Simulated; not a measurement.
H₄NBr (P4/nmm) from a database structure at its r2SCAN+rVV10 geometry, run at 3 levels of theory. Calculated for a static, non-magnetic cell.

The r2SCAN input:
```yaml
crystal:
  lattice:
    - [5.6627839553, 0.0, 0.0]
    - [0.0, 5.6627839553, 0.0]
    - [0.0, 0.0, 4.0207019858]
  atoms:
    - { symbol: H, position: [0.0, 0.8509200605, 0.8519481509] }
    - { symbol: H, position: [0.0, 0.1490799395, 0.8519481509] }
    - { symbol: H, position: [0.3509200605, 0.5, 0.8519481509] }
    - { symbol: H, position: [0.6490799395, 0.5, 0.8519481509] }
    - { symbol: H, position: [0.1490799395, 0.0, 0.1480518491] }
    - { symbol: H, position: [0.5, 0.6490799395, 0.1480518491] }
    - { symbol: H, position: [0.5, 0.3509200605, 0.1480518491] }
    - { symbol: H, position: [0.8509200605, 0.0, 0.1480518491] }
    - { symbol: Br, position: [0.0, 0.5, 0.5217821756] }
    - { symbol: Br, position: [0.5, 0.0, 0.4782178244] }
    - { symbol: "N", position: [0.0, 0.0, 0.0] }
    - { symbol: "N", position: [0.5, 0.5, 0.0] }
kpoints:
  mp_grid: { grid: [4, 4, 6] }
  band_path:
    path:
      - [0.0, 0.0, 0.0]
      - [0.0, 0.5, 0.0]
      - [0.5, 0.5, 0.0]
      - [0.0, 0.0, 0.5]
      - [0.0, 0.5, 0.5]
      - [0.5, 0.5, 0.5]
      - [-0.03125, 0.0, 0.0]
    npoints: 1
hamiltonian:
  xc: r2scan
scf:
  occupations: { method: fixed }
  n_extra_bands: 7
output:
  forces: true
  stress: true
  eigenvalues: true
```

Main results, then, where recorded, the levels near the gap in eV from the Fermi energy (columns number the bands from 0), one row a point of the path (Γ, X, M, Z, R, A, Γ–X (0.06)):
```
Crystal: 12 atoms, lattice volume = 128.932 Å³
Symmetry: 16 space group operations
Space group: P4/nmm (ITA 129)
```
```
Basis set: ecut = 500 eV, 3283 PW (Γ)
k-points: 24 of 96
SCF converged after 7 iterations
Free energy (F): -6489.830317 eV
Fermi energy:    0.650609 eV
--- Forces (eV/Å), atoms counted from 1 ---
  atom   1  H       0.00000      0.03149      0.01957
  atom   2  H       0.00000    -0.03149      0.01957
  atom   3  H       0.03149      0.00000      0.01957
  atom   4  H     -0.03149      0.00000      0.01957
  atom   5  H     -0.03149      0.00000    -0.01957
  atom   6  H       0.00000    -0.03149    -0.01957
  atom   7  H       0.00000      0.03149    -0.01957
  atom   8  H       0.03149      0.00000    -0.01957
  atom   9  Br      0.00000      0.00000      0.02188
  atom  10  Br      0.00000      0.00000    -0.02188
  atom  11  N       0.00000      0.00000      0.00000
  atom  12  N       0.00000      0.00000      0.00000
--- Stress (GPa, compression-positive) ---
        0.527809       0.000000       0.000000
        0.000000       0.527809       0.000000
        0.000000       0.000000       0.525437
  P = ⅓ Tr σ = 0.5270 GPa (5.270 kbar)
```
```tsv
band_11	band_12	band_13	band_14	band_15	band_16	band_17	band_18
-1.009	-0.070	-0.070	-0.049	0.000	4.954	6.177	7.440
-1.097	-0.613	-0.613	-0.091	-0.091	6.753	6.753	8.423
-1.849	-0.188	-0.188	-0.166	-0.166	7.901	7.901	8.893
-1.397	-1.397	-1.390	-0.179	-0.179	7.846	8.517	8.655
-1.304	-0.851	-0.851	-0.558	-0.558	7.328	7.328	8.419
-1.010	-0.985	-0.985	-0.045	-0.045	6.339	6.339	7.321
-1.007	-0.080	-0.073	-0.049	0.000	4.968	6.187	7.443
```

The r2SCAN gap is direct at Γ: 4.95 eV.

HSE06. Against the first input these blocks differ (the band path and keys that only write files left aside):
```yaml
kpoints:
  mp_grid: { grid: [4, 4, 4] }
hamiltonian:
  xc: hse06
```

```
Basis set: ecut = 420 eV, 2505 PW (Γ)
k-points: 18 of 64
Exchange kernel: α = 0.2500, screened, ω = 0.2079 Å⁻¹, Wigner–Seitz truncation, v(0) = 1042.7720 eV·Å³, q-mesh 4×4×4
hybrid outer 1: dexx = +8.680e-3 eV, tail = 2.33e-5 eV
hybrid outer 2: dexx = +3.331e-7 eV, tail = 7.85e-9 eV, Δε = 5.99e-4 eV, ΔF = 2.41e-3 eV/Å
hybrid SCF converged: 2 outer / 11 inner (+2 warm-up)
Free energy (F): -6471.738197 eV
Fermi energy:    0.215578 eV
--- Forces (eV/Å), atoms counted from 1 ---
  atom   1  H       0.00000      0.07190      0.04863
  atom   2  H       0.00000    -0.07190      0.04863
  atom   3  H       0.07190      0.00000      0.04863
  atom   4  H     -0.07190      0.00000      0.04863
  atom   5  H     -0.07190      0.00000    -0.04863
  atom   6  H       0.00000    -0.07190    -0.04863
  atom   7  H       0.00000      0.07190    -0.04863
  atom   8  H       0.07190      0.00000    -0.04863
  atom   9  Br      0.00000      0.00000      0.10814
  atom  10  Br      0.00000      0.00000    -0.10814
  atom  11  N       0.00000      0.00000      0.00000
  atom  12  N       0.00000      0.00000      0.00000
--- Stress (GPa, compression-positive) ---
        0.863142       0.000000       0.000000
        0.000000       0.863142       0.000000
        0.000000       0.000000       0.939883
  P = ⅓ Tr σ = 0.8887 GPa (8.887 kbar)
```
```tsv
band_11	band_12	band_13	band_14	band_15	band_16	band_17	band_18
-1.081	-0.075	-0.075	-0.058	0.000	5.596	6.876	8.060
-1.149	-0.654	-0.654	-0.097	-0.097	7.432	7.432	9.071
-1.947	-0.193	-0.193	-0.174	-0.174	8.504	8.504	9.704
-1.478	-1.478	-1.472	-0.183	-0.183	8.456	9.218	9.344
-1.386	-0.896	-0.896	-0.594	-0.594	8.046	8.046	9.115
-1.083	-1.058	-1.058	-0.042	-0.042	7.042	7.042	7.936
-1.079	-0.085	-0.078	-0.058	0.000	5.609	6.885	8.063
```

With HSE06 the gap is 5.60 eV and direct, at Γ. The mean pressure at these positions is +0.9 GPa, compression counted positive. (The program warns that its thresholds are loose for a hybrid's stress.)

Problem. Another run on the same cell gave
```
Basis set: ecut = 420 eV, 2505 PW (Γ)
k-points: 18 of 64
hybrid outer 1: dexx = +1.164e-2 eV, tail = 3.29e-5 eV
hybrid outer 2: dexx = +5.888e-7 eV, tail = 1.59e-8 eV, Δε = 1.06e-3 eV, ΔF = 1.52e-3 eV/Å
hybrid SCF converged: 2 outer / 10 inner (+2 warm-up)
Free energy (F): -6471.736637 eV
Fermi energy:    -0.169573 eV
--- Forces (eV/Å), atoms counted from 1 ---
  atom   1  H       0.00000      0.07503      0.05057
  atom   2  H       0.00000    -0.07503      0.05057
  atom   3  H       0.07503      0.00000      0.05057
  atom   4  H     -0.07503      0.00000      0.05057
  atom   5  H     -0.07503      0.00000    -0.05057
  atom   6  H       0.00000    -0.07503    -0.05057
  atom   7  H       0.00000      0.07503    -0.05057
  atom   8  H       0.07503      0.00000    -0.05057
  atom   9  Br      0.00000      0.00000      0.10099
  atom  10  Br      0.00000      0.00000    -0.10099
  atom  11  N       0.00000      0.00000      0.00000
  atom  12  N       0.00000      0.00000      0.00000
--- Stress (GPa, compression-positive) ---
        0.800376       0.000000       0.000000
        0.000000       0.800376       0.000000
        0.000000       0.000000       0.872913
  P = ⅓ Tr σ = 0.8246 GPa (8.246 kbar)
```
```tsv
band_11	band_12	band_13	band_14	band_15	band_16	band_17	band_18
-1.099	-0.074	-0.074	-0.059	0.000	6.304	7.607	8.792
-1.172	-0.666	-0.666	-0.100	-0.100	8.164	8.164	9.806
-1.984	-0.198	-0.198	-0.180	-0.180	9.231	9.231	10.465
-1.505	-1.505	-1.501	-0.188	-0.188	9.184	9.961	10.085
-1.412	-0.914	-0.914	-0.605	-0.605	8.786	8.786	9.863
-1.101	-1.077	-1.077	-0.040	-0.040	7.774	7.774	8.667
-1.098	-0.084	-0.077	-0.060	0.000	6.318	7.617	8.795
```
Which level of theory and mesh gave it?

Solution. It is PBE0, judged by the exchange loop and the size of the gap (a near hybrid could fit too), on 4×4×4; the blocks that differ from the first input, but for the band path:
```yaml
kpoints:
  mp_grid: { grid: [4, 4, 4] }
hamiltonian:
  xc: pbe0
```
With PBE0 the gap is 6.30 eV and direct, at Γ. With the atoms held, the mean pressure is +0.8 GPa (compression positive). The stress of a hybrid is loosely converged here.

Small level splittings and stresses of the hybrids carry the error of their coarser meshes.

Totals of different functionals can't be compared.

Spin-orbit coupling is left out.

The meshes of the hybrids are coarse, so their gaps aren't converged to the digits shown.

Time and hardware: 6 timed runs behind this (inputs of 12 atoms) took 16 to 82 s of wall time each (median 31 s), on one NVIDIA H100 GPU, with 2 threads of AMD EPYC 7R13 (Zen 3). Among them: r2SCAN single point, 16 s; PBE band structure, 17 s; r2SCAN+rVV10 relaxation, 33 s; PBE0 single point, 42 s; HSE06 single point, 82 s. Each time covers all that its run computed. The hosts were shared, so the times are rough. The program was a development build.
